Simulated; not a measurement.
The system is Mn3Si.

```xyz
4
Lattice="0.0000 2.8610 2.8610 2.8610 0.0000 2.8610 2.8610 2.8610 0.0000" Properties=species:S:1:pos:R:3 pbc="T T T"
Mn    4.2915    4.2915    4.2915
Mn    1.4305    1.4305    1.4305
Mn    2.8610    2.8610    2.8610
Si    0.0000    0.0000    0.0000
```

```yaml
Program: an electronic-structure code
Task: relaxation of cell and atoms
Functional: PBE
Dispersion: D3(BJ)
Potentials_or_basis: built-in PAW
Cutoff: "420 eV (not typed: the program's choice for these potentials)"
k_mesh: 8 × 8 × 8
Occupations: fermi-dirac, width 0.05 eV
Spin: collinear spin, ferromagnetic start
Starting_moments: "[4.0, 4.0, 4.0, 0.0] μB"
```

At the start: volume 11.71 Å³/atom.

How do energy, volume and symmetry change on relaxing?

It ends after 5 steps and the volume is 10.91 Å³/atom (-6.9 %); space group Fm-3m (No. 225, to 0.05 Å); moment 1.03 μB per cell.

Step by step:
| step | energy change (eV) | largest force (eV/Å) | volume (Å³) |
| --- | --- | --- | --- |
| 1 | 0.0000 | 0.0000 | 46.84 |
| 2 | -0.1294 | 0.0000 | 44.68 |
| 3 | -0.1466 | 0.0000 | 43.50 |
| 4 | -0.1468 | 0.0000 | 43.62 |
| 5 | -0.1457 | 0.0000 | 43.62 |

Final structure:
```
Mn Si
1.0
     0.00000    2.79400    2.79400
     2.79400    0.00000    2.79400
     2.79400    2.79400    0.00000
Mn Si
3 1
Direct
  0.75000 0.75000 0.75000
  0.25000 0.25000 0.25000
  0.50000 0.50000 0.50000
  0.00000 0.00000 0.00000
```

Caveat: the plane-wave basis is chosen anew once the cell has moved, so the energies of steps on either side of that aren't comparable; the starting moments weren't kept.

Time and hardware: the PBE+D3(BJ) cell relaxation behind this (4 atoms in its input) took 15 s on 2 threads of Intel Xeon Platinum 8375C (Ice Lake), with a peak memory of 0.47 GiB. Command: `dft run input.yaml --threads 2 --pin off --max-ram 5632MiB --backend cpu --events-out ev --progress --plain --runs-dir out`. The host was shared, so the time is rough. The program was a development build.
